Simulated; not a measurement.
# Nb2N: the cost of one run

Method: DFT PBE, scalar-relativistic, plane waves, PAW.

16 further runs of the same task are left out: 16 set aside as unsound or not needed.

**1. The structure to begin with**

The structure is trigonal, space group P-3m1 (No. 164). Conventional cell: a = 3.141 Å, b = 3.141 Å, c = 4.846 Å, α = 90.00°, β = 90.00°, γ = 120.00°. Around Nb (site symmetry 3m) lie 3 N at 2.17 Å. Around N (site symmetry -3m) lie 6 Nb at 2.17 Å.

Structure file:

```cif
data_structure
_symmetry_space_group_name_H-M 'P-3m1'
_symmetry_Int_Tables_number 164
_cell_length_a 3.1410
_cell_length_b 3.1410
_cell_length_c 4.8459
_cell_angle_alpha 90.000
_cell_angle_beta 90.000
_cell_angle_gamma 120.000
_cell_volume 41.40
loop_
_atom_site_label
_atom_site_type_symbol
_atom_site_symmetry_multiplicity
_atom_site_Wyckoff_symbol
_atom_site_fract_x
_atom_site_fract_y
_atom_site_fract_z
_atom_site_occupancy
Nb1 Nb 2 d 0.66667 0.33333 0.25337 1
N1 N 1 b 0.00000 0.00000 0.50000 1
```

It goes back to an entry of the Materials Project, which need not be the stable form.

This cell was relaxed beforehand with the same method: volume 13.80 Å³/atom, gap on the mesh none (metal).

**2. What is varied**

The energy is mapped over two homogeneous strains (x along [1 0 0], y along [1 2 0], z along [0 0 1] of the conventional cell).

The axes are (1) normal strain along x: 7 values from −11.0 %; (2) normal strain along z: 7 values from −4.00 %.

Nothing else is relaxed (fractional coordinates fixed). Energies count from the relaxed crystal. Points are written as (first, second).

**3. Point (−11.0 %, −1.33 %)**

Input file input.yaml:

```yaml
crystal:
  lattice:
    - [2.7954667214, 0.0, 0.0]
    - [-1.3977333607, 2.7201631418, 0.0]
    - [0.0, 0.0, 4.7814904265]
  atoms:
    - { symbol: Nb, position: [0.6666666667, 0.3333333333, 0.2533698417] }
    - { symbol: Nb, position: [0.3333333333, 0.6666666667, 0.7466301583] }
    - { symbol: "N", position: [0.0, 0.0, 0.5] }
basis:
  ecutwfc: 520.0
kpoints:
  mp_grid: { grid: [15, 15, 8] }
hamiltonian:
  xc: pbe
scf:
  occupations: { method: gaussian, width: 0.15 }
output:
  forces: true
  stress: true
  eigenvalues: true
```

On the command line:

```
> dft run input.yaml --threads 2 --pin off --max-ram 4096MiB --backend cpu --events-out ev --progress --plain --runs-dir out
```

Q: Estimate wall time and peak memory on 2 threads of Intel Xeon Platinum 8259CL at 2.50GHz (Skylake/Cascade Lake), shared host.

About 9.5 s, with a peak of 0.69 GiB.
